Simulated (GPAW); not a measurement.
AlP:

```
P Al
1.0
     0.00000    2.72550    2.72550
     2.72550    0.00000    2.72550
     2.72550    2.72550    0.00000
P Al
1 1
Direct
  0.75000 0.75000 0.75000
  0.00000 0.00000 0.00000
```

Base run:

```yaml
Program: GPAW 26.7.0
Functional: PBE
Potentials_or_basis: GPAW PAW data sets (gpaw-data 1.2.1)
Cutoff: 600 eV
Basis: pw
k_mesh: 8 × 8 × 8
Occupations: fermi-dirac, width 0.05 eV
Spin: no spin polarisation
```

Its results: band gap on the k mesh 1.57 eV, indirect (least direct gap 3.34 eV).

Q: The run is repeated on the same cell with these changes: functional from PBE to optB88-vdW. What comes out?

A: Band gap on the k mesh 1.67 eV, indirect (least direct gap 3.42 eV).

A k mesh can miss the band edges.

Wall-clock times with 2 atoms in the input: optB88-vdW single point, 12 s; PBE single point, 12 s. They ran on one thread of Arm Neoverse V1. This isn't a like-for-like benchmark. The hosts were shared, so the times are rough.
